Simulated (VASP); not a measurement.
# CoO: hyperfine terms and field gradients, part 2 of 3

Aim: the hyperfine contact terms and the field gradients at the nuclei of CoO, by functional. The start is a computed cell from the Materials Project.

VASP 6.6.1, plane waves and PAW; the level of theory is named at each step.

So far: Set-up; Local probes at LDA.

## 2. Local probes at LDA (continued)

Level of this step: LDA, DFT+U (Co d 3 eV), spin-polarised from a ferromagnetic start; plane waves and PAW (Co, O) (VASP).

From OUTCAR (step 2):

```text
ion  position               nearest neighbor table
   1  0.333  0.667  0.503-   3 1.93   4 1.97   4 1.97   4 1.97
   2  0.000  0.000  0.003-   4 1.92   3 1.97   3 1.97   3 1.97
   3  0.333  0.667  0.872-   1 1.93   2 1.97   2 1.97   2 1.97
   4  0.000  0.000  0.372-   2 1.92   1 1.97   1 1.97   1 1.97

  LATTYP: Found a hexagonal cell.
 ALAT       =     3.1976457435
 C/A-ratio  =     1.6351747909

 Subroutine GETGRP returns: Found  6 space group operations
 (whereof  6 operations were pure point group operations)

The static configuration has the point symmetry C_3v.

 Found     62 irreducible k-points:

   k-points           NKPTS =     62   k-points in BZ     NKDIM =     62   number of bands    NBANDS=     26

   dimension x,y,z NGX =    28 NGY =   28 NGZ =   40
   dimension x,y,z NGXF=    56 NGYF=   56 NGZF=   80

   ENCUT  =  560.0 eV  41.16 Ry    6.42 a.u.   6.17  6.17 10.09*2*pi/ulx,y,z

   NELECT =      30.0000    total number of electrons

 k-points in reciprocal lattice and weights: Automatic mesh
   0.00000000  0.00000000  0.00000000       0.002
   0.11111111  0.00000000  0.00000000       0.012
   0.22222222 -0.00000000  0.00000000       0.012
   0.33333333  0.00000000  0.00000000       0.012
   0.44444444 -0.00000000  0.00000000       0.012
   0.11111111  0.11111111  0.00000000       0.012
   0.22222222  0.11111111  0.00000000       0.025
   0.33333333  0.11111111  0.00000000       0.025
   0.44444444  0.11111111  0.00000000       0.012
[...]
0.33333333  0.22222222  0.50000000       0.025
   0.33333333  0.33333333  0.50000000       0.004

atom =   1  type =  1  l = 2

 onsite density matrix

spin component  1

  0.9803 -0.0000  0.0000 -0.0087 -0.0000
 -0.0000  0.9766 -0.0000 -0.0000 -0.0087
  0.0000 -0.0000  0.9897 -0.0000  0.0000
 -0.0087 -0.0000 -0.0000  0.9766  0.0000
 -0.0000 -0.0087  0.0000  0.0000  0.9803

spin component  2

  0.4245  0.0000  0.0000  0.3691  0.0000
  0.0000  0.6606  0.0000 -0.0000  0.3691
  0.0000  0.0000  0.1629  0.0000  0.0000
  0.3691 -0.0000  0.0000  0.6606 -0.0000
  0.0000  0.3691  0.0000 -0.0000  0.4245

 occupancies and eigenvectors

  o =  0.1550  v =  0.0000  0.0000  0.0000  0.0000  0.0000 -0.6897  0.3069  0.0000  0.5035 -0.4203      0.0000  0.0000  0.0000  0.0000  0.0000  0.0000  0.0000  0.0000  0.0000  0.0000
  o =  0.1550  v =  0.0000  0.0000  0.0000  0.0000  0.0000 -0.4203 -0.5035  0.0000  0.3069  0.6897      0.0000  0.0000  0.0000  0.0000  0.0000  0.0000  0.0000  0.0000  0.0000  0.0000
  o =  0.1629  v =  0.0000  0.0000  0.0000  0.0000  0.0000  0.0000 -0.0000  1.0000 -0.0000  0.0000      0.0000  0.0000  0.0000  0.0000  0.0000  0.0000  0.0000  0.0000  0.0000  0.0000
  o =  0.9300  v =  0.0000  0.0000  0.0000  0.0000  0.0000 -0.5036 -0.4201 -0.0000 -0.6898 -0.3067      0.0000  0.0000  0.0000  0.0000  0.0000  0.0000  0.0000  0.0000  0.0000  0.0000
  o =  0.9300  v =  0.0000  0.0000  0.0000  0.0000  0.0000  0.3067 -0.6898  0.0000  0.4201 -0.5036      0.0000  0.0000  0.0000  0.0000  0.0000  0.0000  0.0000  0.0000  0.0000  0.0000
  o =  0.9695  v =  0.5369  0.4045 -0.0000  0.6642  0.3270  0.0000  0.0000  0.0000  0.0000  0.0000      0.0000  0.0000  0.0000  0.0000  0.0000  0.0000  0.0000  0.0000  0.0000  0.0000
  o =  0.9695  v = -0.3270  0.6642  0.0000 -0.4045  0.5369  0.0000  0.0000  0.0000  0.0000  0.0000      0.0000  0.0000  0.0000  0.0000  0.0000  0.0000  0.0000  0.0000  0.0000  0.0000
  o =  0.9874  v =  0.6642 -0.3270 -0.0000 -0.5369  0.4045  0.0000  0.0000  0.0000  0.0000  0.0000      0.0000  0.0000  0.0000  0.0000  0.0000  0.0000  0.0000  0.0000  0.0000  0.0000
  o =  0.9874  v = -0.4045 -0.5369  0.0000  0.3270  0.6642  0.0000  0.0000  0.0000  0.0000  0.0000      0.0000  0.0000  0.0000  0.0000  0.0000  0.0000  0.0000  0.0000  0.0000  0.0000
  o =  0.9897  v =  0.0000 -0.0000  1.0000 -0.0000  0.0000  0.0000  0.0000  0.0000  0.0000  0.0000      0.0000  0.0000  0.0000  0.0000  0.0000  0.0000  0.0000  0.0000  0.0000  0.0000

atom =   2  type =  1  l = 2

 onsite density matrix

spin component  1

  0.9803  0.0000  0.0000  0.0087 -0.0000
  0.0000  0.9766  0.0000 -0.0000  0.0087
  0.0000  0.0000  0.9897  0.0000  0.0000
  0.0087 -0.0000  0.0000  0.9766 -0.0000
 -0.0000  0.0087  0.0000 -0.0000  0.9803

spin component  2

  0.4247 -0.0000  0.0000 -0.3692 -0.0000
 -0.0000  0.6604 -0.0000 -0.0000 -0.3692
  0.0000 -0.0000  0.1629 -0.0000  0.0000
 -0.3692 -0.0000 -0.0000  0.6604  0.0000
 -0.0000 -0.3692  0.0000  0.0000  0.4247

 occupancies and eigenvectors

  o =  0.1550  v =  0.0000  0.0000  0.0000  0.0000  0.0000  0.6897  0.3068 -0.0000  0.5038  0.4200      0.0000  0.0000  0.0000  0.0000  0.0000  0.0000  0.0000  0.0000  0.0000  0.0000
  o =  0.1550  v =  0.0000  0.0000  0.0000  0.0000  0.0000 -0.4200  0.5038  0.0000 -0.3068  0.6897      0.0000  0.0000  0.0000  0.0000  0.0000  0.0000  0.0000  0.0000  0.0000  0.0000
  o =  0.1629  v =  0.0000  0.0000  0.0000  0.0000  0.0000  0.0000  0.0000  1.0000  0.0000  0.0000      0.0000  0.0000  0.0000  0.0000  0.0000  0.0000  0.0000  0.0000  0.0000  0.0000
  o =  0.9300  v =  0.0000  0.0000  0.0000  0.0000  0.0000 -0.5038  0.4200 -0.0000  0.6896 -0.3068      0.0000  0.0000  0.0000  0.0000  0.0000  0.0000  0.0000  0.0000  0.0000  0.0000
  o =  0.9300  v =  0.0000  0.0000  0.0000  0.0000  0.0000  0.3068  0.6896  0.0000 -0.4200 -0.5038      0.0000  0.0000  0.0000  0.0000  0.0000  0.0000  0.0000  0.0000  0.0000  0.0000
  o =  0.9695  v =  0.5377 -0.4041 -0.0000 -0.6636  0.3275  0.0000  0.0000  0.0000  0.0000  0.0000      0.0000  0.0000  0.0000  0.0000  0.0000  0.0000  0.0000  0.0000  0.0000  0.0000
  o =  0.9695  v = -0.3275 -0.6636  0.0000  0.4041  0.5377  0.0000  0.0000  0.0000  0.0000  0.0000      0.0000  0.0000  0.0000  0.0000  0.0000  0.0000  0.0000  0.0000  0.0000  0.0000
  o =  0.9874  v =  0.6635  0.3275 -0.0000  0.5377  0.4041  0.0000  0.0000  0.0000  0.0000  0.0000      0.0000  0.0000  0.0000  0.0000  0.0000  0.0000  0.0000  0.0000  0.0000  0.0000
  o =  0.9874  v = -0.4041  0.5377  0.0000 -0.3275  0.6635  0.0000  0.0000  0.0000  0.0000  0.0000      0.0000  0.0000  0.0000  0.0000  0.0000  0.0000  0.0000  0.0000  0.0000  0.0000
  o =  0.9897  v =  0.0000  0.0000  1.0000  0.0000  0.0000  0.0000  0.0000  0.0000  0.0000  0.0000      0.0000  0.0000  0.0000  0.0000  0.0000  0.0000  0.0000  0.0000  0.0000  0.0000

 the core state eigenenergies are
   1-  1s  -7580.0258  2s   -886.2052  2p   -757.1612  3s    -89.4610  3p    -52.7579

   2-  1s  -7580.0261  2s   -886.2054  2p   -757.1614  3s    -89.4610  3p    -52.7579

   3-  1s   -500.9339
   4-  1s   -500.9351

 E-fermi :   5.5196

 spin component 1
 k-point     1 :       0.0000    0.0000    0.0000
  band No.  band energies     occupation
    ...
     14       4.3584      1.00000
     15       4.3584      1.00000
     16       5.1538      0.99934
     17       5.2389      0.99637
     18       5.2389      0.99637
     19       5.7446      0.01098
     20      10.9131      0.00000
     21      12.5346      0.00000
     22      18.8132      0.00000
     23      18.8132      0.00000
    ...

 k-point     2 :       0.1111    0.0000    0.0000
  band No.  band energies     occupation
    ...
     14       4.0307      1.00000
     15       4.2056      1.00000
     16       4.7589      1.00000
     17       5.1054      0.99975
     18       5.1781      0.99892
     19       6.4504      0.00000
     20      11.4006      0.00000
     21      12.5465      0.00000
     22      17.2538      0.00000
     23      18.7969      0.00000
    ...

 k-point     3 :       0.2222   -0.0000    0.0000
  band No.  band energies     occupation
    ...
     14       3.2526      1.00000
     15       3.8044      1.00000
     16       4.2371      1.00000
     17       4.8955      1.00000
     18       4.9961      0.99997
     19       7.6434      0.00000
     20      12.4025      0.00000
     21      12.6939      0.00000
     22      15.3034      0.00000
     23      17.8798      0.00000
    ...

 k-point     4 :       0.3333    0.0000    0.0000
  band No.  band energies     occupation
    ...
     14       2.5017      1.00000
     15       3.2848      1.00000
     16       3.6538      1.00000
     17       4.5664      1.00000
     18       4.7359      1.00000
     19       9.0644      0.00000
     20      12.4333      0.00000
     21      13.3582      0.00000
     22      14.0775      0.00000
     23      16.8427      0.00000
    ...

 k-point     5 :       0.4444   -0.0000    0.0000
  band No.  band energies     occupation
    ...
     14       2.3638      1.00000
     15       2.8343      1.00000
     16       3.0574      1.00000
     17       4.3199      1.00000
     18       4.5263      1.00000
     19      10.5410      0.00000
     20      12.0137      0.00000
     21      12.3700      0.00000
     22      14.5461      0.00000
     23      16.1323      0.00000
    ...

 k-point     6 :       0.1111    0.1111    0.0000
  band No.  band energies     occupation
    ...
     14       3.6011      1.00000
     15       3.7627      1.00000
     16       4.4001      1.00000
     17       4.9757      0.99998
     18       5.0417      0.99993
     19       7.3124      0.00000
     20      12.1921      0.00000
     21      12.5889      0.00000
     22      15.9751      0.00000
     23      17.5483      0.00000
    ...

  Total       -1.7442705     -1.7442705     -1.1395312      0.0000000      0.0000000     -0.0000000
  in kB      -60.3585153    -60.3585153    -39.4321925      0.0000000      0.0000000     -0.0000000
  external PRESSURE =     -53.3830744 kB  Pullay stress =       0.0000000 kB

  energy-cutoff  :      560.00
  volume of cell :       46.30
      direct lattice vectors                 reciprocal lattice vectors
     3.197645743  0.000000000  0.000000000     0.312730077  0.180554794  0.000000000
    -1.598822872  2.769242446  0.000000000     0.000000000  0.361109588  0.000000000
     0.000000000  0.000000000  5.228709710     0.000000000  0.000000000  0.191251773

 POSITION                                       TOTAL-FORCE (eV/Angst)
 -----------------------------------------------------------------------------------
     -0.00000      1.84616      2.63194         0.000000     -0.000000     -0.434338
      0.00000      0.00000      0.01817        -0.000000      0.000000     -0.443662
     -0.00000      1.84616      4.55711        -0.000000      0.000000      0.440142
      0.00000      0.00000      1.94303        -0.000000      0.000000      0.437859
 -----------------------------------------------------------------------------------
    total drift:                                0.000000     -0.000000      0.000096

  FREE ENERGIE OF THE ION-ELECTRON SYSTEM (eV)
  ---------------------------------------------------
  free  energy   TOTEN  =       -26.9856733582 eV

  energy  without entropy=      -26.9856318456  energy(sigma->0) =      -26.98565260

 Electric field gradients after diagonalization (V/A^2)
 (convention: |V_zz| > |V_xx| > |V_yy|)
----------------------------------------------------------------------
 ion       V_xx      V_yy      V_zz     asymmetry (V_yy - V_xx)/ V_zz
----------------------------------------------------------------------
   1       2.125     2.123    -4.248       0.000
   2       2.117     2.115    -4.232       0.001
   3      -1.715    -1.715     3.430       0.000
   4      -1.685    -1.680     3.365       0.001
----------------------------------------------------------------------

 Fermi contact (isotropic) hyperfine coupling parameter (MHz)
 -------------------------------------------------------------
  ion      A_pw      A_1PS     A_1AE     A_1c      A_tot
 -------------------------------------------------------------
   1       9.887     9.883     5.817   -10.577     5.821
   2       9.887     9.882     5.816   -10.577     5.820
   3       1.187     1.185     5.054    -1.096     5.055
   4       1.186     1.185     5.052    -1.096     5.053
 -------------------------------------------------------------

 Total hyperfine coupling parameters after diagonalization (MHz)
 (convention: |A_zz| > |A_xx| > |A_yy|)
 ----------------------------------------------------------------------
  ion      A_xx      A_yy      A_zz     asymmetry (A_yy - A_xx)/ A_zz
 ----------------------------------------------------------------------
   1       5.654     5.654     6.156      -0.000
   2       5.650     5.650     6.161      -0.000
   3       5.052     5.052     5.062      -0.000
   4       5.050     5.050     5.059      -0.000
 ---------------------------------------------------------------------

 total charge
# of ion       s       p       d       tot
------------------------------------------
    1        0.359   0.447   7.208   8.014
    2        0.359   0.447   7.208   8.014
    3        1.531   3.451   0.000   4.982
    4        1.531   3.451   0.000   4.982
--------------------------------------------------
tot          3.780   7.796  14.416  25.992

 magnetization (x)
# of ion       s       p       d       tot
------------------------------------------
    1        0.015   0.058   2.569   2.642
    2        0.015   0.058   2.569   2.642
    3        0.017   0.222   0.000   0.239
    4        0.017   0.222   0.000   0.239
--------------------------------------------------
tot          0.063   0.561   5.138   5.762

[... 6 further parts left out ...]
```

The magnetic state follows from one typed start and may not be the lowest. These are scalar-relativistic Kohn-Sham levels of the ground state, with no core hole, so they are not binding energies. The atoms bear forces, and field gradients depend strongly on their positions. The PAW data sets were made with PBE, though LDA sets exist; this is a small mismatch.

Numbers from this step:

| Property | Result |
| --- | --- |
| free energy (TOTEN) | -26.99 eV |
| Fermi energy | 5.520 eV |
| pressure | -5.338 GPa |
| moment of the cell, from the last line of the log | 6.000 μB |

Spin moment in the PAW sphere by atom:

```csv
atom,spin moment in the PAW sphere (μB)
Co1,2.64
Co2,2.64
O3,0.24
O4,0.24
```

For a gyromagnetic ratio of 1 MHz/T at every nucleus. The program has divided the terms by the spin of the whole cell, so they fall as a cell holds more magnetic ions. A_tot leaves out the core's term, which the program lists beside it. Hyperfine Fermi contact, by row:

```csv
atom,A_tot (MHz),core term A_1c (MHz),"contact term, their sum (MHz)"
Co1,5.821,-10.58,-4.756
Co2,5.82,-10.58,-4.757
O3,5.055,-1.096,3.959
O4,5.053,-1.096,3.957
```

The two shallowest core shells; atoms whose shallowest level rounds to another's at 0.01 eV are left out. Core levels, by row:

```csv
atom,shell,level below the valence-band top (eV)
Co1,3s,94.7
Co1,3p,58
O3,1s,506.2
```

Ordered as |Vzz| ≥ |Vxx| ≥ |Vyy|, the program's way. Electric field gradients, by row:

```csv
atom,Vxx (V/Å²),Vyy (V/Å²),Vzz (V/Å²),asymmetry
Co1,2.125,2.123,-4.248,0
Co2,2.117,2.115,-4.232,0.001
O3,-1.715,-1.715,3.43,0
O4,-1.685,-1.68,3.365,0.001
```

The largest gradient is -4.248 V/Å², at Co1.

Measured cost of this study's runs, whether or not they are used above (VASP, SCF and field gradients, CoO, 4 atoms, k-mesh 9×9×6, cutoff 560 eV), all on 4 MPI ranks of AMD EPYC 7R43 (Zen 3), shared host:

| level | wall time |
| --- | --- |
| LDA+U, spin-polarised | 2.9 min |
| r2SCAN+U, spin-polarised | 8.5 min |

(Continued in part 3 of 3.)

[Lines on the potential files, build, host, timing and source positions are cut from VASP's logs without a mark.]

[Logs are printed without paths, hosts, clocks, repeated set-up lines and the standing remarks that a program may print on its own settings, such as how far it seeks lower states.]

[Hosts, paths, dates, database ids (printed as entryN), source tags and the programs' standing remarks are cut or masked in the printed files.]
